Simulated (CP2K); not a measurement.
Na2Te:

```
CELL_PARAMETERS angstrom
5.17178 0.00000 0.00000
2.58589 4.47889 0.00000
2.58589 1.49296 4.22274
ATOMIC_POSITIONS crystal
Te 0.00000 0.00000 0.00000
Na 0.75000 0.75000 0.75000
Na 0.25000 0.25000 0.25000
```

```yaml
Program: CP2K 2026.2
Task: single point
Functional: PBE
Potentials_or_basis: POTENTIAL_UZH Te GTH-PBE-q6, Na GTH-PBE-q9; TZVP-MOLOPT-PBE-GTH basis
Density_cutoff: 18368 eV
k_mesh: 6 × 6 × 6
Occupations: fermi-dirac, width 0.05 eV
Spin: no spin polarisation
```

On this cell: pressure 0.5 GPa; largest force zero by symmetry; band gap on the k mesh 1.99 eV, direct.

The same run follows on a disturbed copy (atoms moved at random, drawn with an rms of 0.05 Å):

```xyz
3
Lattice="5.1718 0.0000 0.0000 2.5859 4.4789 0.0000 2.5859 1.4930 4.2227" Properties=species:S:1:pos:R:3 pbc="T T T"
Te   -0.0338    0.0165   -0.0057
Na    7.7262    4.4731    3.1740
Na    2.5426    1.4437    1.0456
```

Q: What does the disturbed cell give?

A: The energy moves by +1.5 meV/atom; pressure 0.5 GPa; largest force 0.101 eV/Å; band gap on the k mesh 1.97 eV, direct.

Forces in eV/Å, atoms in the order of the input:
```
Te  -0.010 -0.100  0.006
Na  -0.044  0.024 -0.051
Na   0.019  0.095  0.018
```

Stress tensor (GPa, compression positive):
```
0.59 0.03 0.02
0.03 0.43 0.06
0.02 0.06 0.42
```

The forces don't sum to zero, so they hold noise of the program's grid.

Caveats: spin-orbit coupling is left out, which moves the levels of the heavy elements; the basis of atomic orbitals isn't converged, which shifts pressures, moduli and gaps.

Cost: of two timed runs behind this (PBE single point; inputs of 3 atoms), the shorter took 53 s of wall time and the longer 55 s, on one thread of Arm Neoverse V2. Launch command: `OMP_NUM_THREADS=1 cp2k.psmp -i na2te_scf.inp -o na2te_scf.out`. The hosts were shared with other jobs, which can slow a run.
